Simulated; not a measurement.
This script for a convergence test of the k-point mesh of TaSeS, space group P3m1 with the program through its Python package holds a mistake.

The script, `tases.py`:
```python
import dft as az
import pandas as pd

FILLING = "cold"
WIDTH_EV = 0.1
FUNCTIONAL = "pbesol"

cell = (
    az.Lattice.from_parameters(3.433328, 3.433328, 6.39995, alpha=90.0, beta=90.0, gamma=120.0)
    .atom("Ta", (0.0, 0.0, 0.0106))
    .atom("Se", (2 / 3, 1 / 3, 0.74391))
    .atom("S", (1 / 3, 2 / 3, 0.24549))
)

model = (
    cell.calculation()
    .occupations(FILLING, width=WIDTH_EV)
    .functional(FUNCTIONAL)
    .basis(10 * az.bohr)
    .forces()
    .stress()
)

rows = []
for value in [0.8, 0.6, 0.5, 0.4, 0.33]:
    report = model.kpoints(spacing=value).run().report
    rows.append((value, report["free_energy_ev"] / len(report["lattice"]["sites"]), report["n_iterations"], sum(report["stress_gpa"][i][i] for i in range(3)) / 3, max(abs(f) for row in report["forces_ev_ang"] for f in row), report["n_kpoints"]))

table = pd.DataFrame(rows, columns=["spacing (1/A)", "F/atom (eV)", "iterations", "P (GPa)", "max component (eV/A)", "k-points"])
print(table.round(5).to_string(index=False))

for row in rows[:-1]:
    shift = 1000 * (row[1] - rows[-1][1])
    print(f"{row[0]}: {shift:+.2f} meV/atom" + ("  (within 1 meV)" if abs(shift) < 1 else ""))
```

Output of `python tases.py`:
```text
Traceback (most recent call last):
  File "tases.py", line 19, in <module>
    .basis(10 * az.bohr)
     ~~~~~^^^^^^^^^^^^^^
  ...
dft.errors.InputError: .basis: cutoff is an energy (a number in eV, or e.g. 30 * az.Ry), got a length: Length(angstrom=5.291772109029999)
```
(Library frames cut from the traceback.)

Why does it end like this?

The fault: the cutoff is given as a length, not an energy. The correction:

Script `tases.py`:
```python
import dft as az
import pandas as pd

FILLING = "cold"
WIDTH_EV = 0.1
FUNCTIONAL = "pbesol"

cell = (
    az.Lattice.from_parameters(3.433328, 3.433328, 6.39995, alpha=90.0, beta=90.0, gamma=120.0)
    .atom("Ta", (0.0, 0.0, 0.0106))
    .atom("Se", (2 / 3, 1 / 3, 0.74391))
    .atom("S", (1 / 3, 2 / 3, 0.24549))
)

model = (
    cell.calculation()
    .occupations(FILLING, width=WIDTH_EV)
    .functional(FUNCTIONAL)
    .basis(41 * az.Ry)
    .forces()
    .stress()
)

rows = []
for value in [0.8, 0.6, 0.5, 0.4, 0.33]:
    report = model.kpoints(spacing=value).run().report
    rows.append((value, report["free_energy_ev"] / len(report["lattice"]["sites"]), report["n_iterations"], sum(report["stress_gpa"][i][i] for i in range(3)) / 3, max(abs(f) for row in report["forces_ev_ang"] for f in row), report["n_kpoints"]))

table = pd.DataFrame(rows, columns=["spacing (1/A)", "F/atom (eV)", "iterations", "P (GPa)", "max component (eV/A)", "k-points"])
print(table.round(5).to_string(index=False))

for row in rows[:-1]:
    shift = 1000 * (row[1] - rows[-1][1])
    print(f"{row[0]}: {shift:+.2f} meV/atom" + ("  (within 1 meV)" if abs(shift) < 1 else ""))
```

With that change:

```console
$ python tases.py
 spacing (1/A)  F/atom (eV)  iterations  P (GPa)  max component (eV/A)  k-points
          0.80  -5372.78143           7 -4.86976               0.32684         6
          0.60  -5372.80559           8 -4.64770               0.42058         8
          0.50  -5372.80114           7 -3.95475               0.65031        10
          0.40  -5372.79417           7 -4.28576               0.47976        17
          0.33  -5372.79843           6 -4.54490               0.38380        20
0.8: +17.00 meV/atom
0.6: -7.16 meV/atom
0.5: -2.71 meV/atom
0.4: +4.26 meV/atom
```

No spin polarisation was allowed. Pressure is positive in compression. Spin-orbit coupling, which matters for elements this heavy, is left out. This cell is a computed structure, which may not be the phase found in nature. Shifts are counted from the finest mesh, which is itself no proven limit. Finished in 10 s on 1 thread of Arm Neoverse V2 (shared host), peak memory 0.46 GiB.
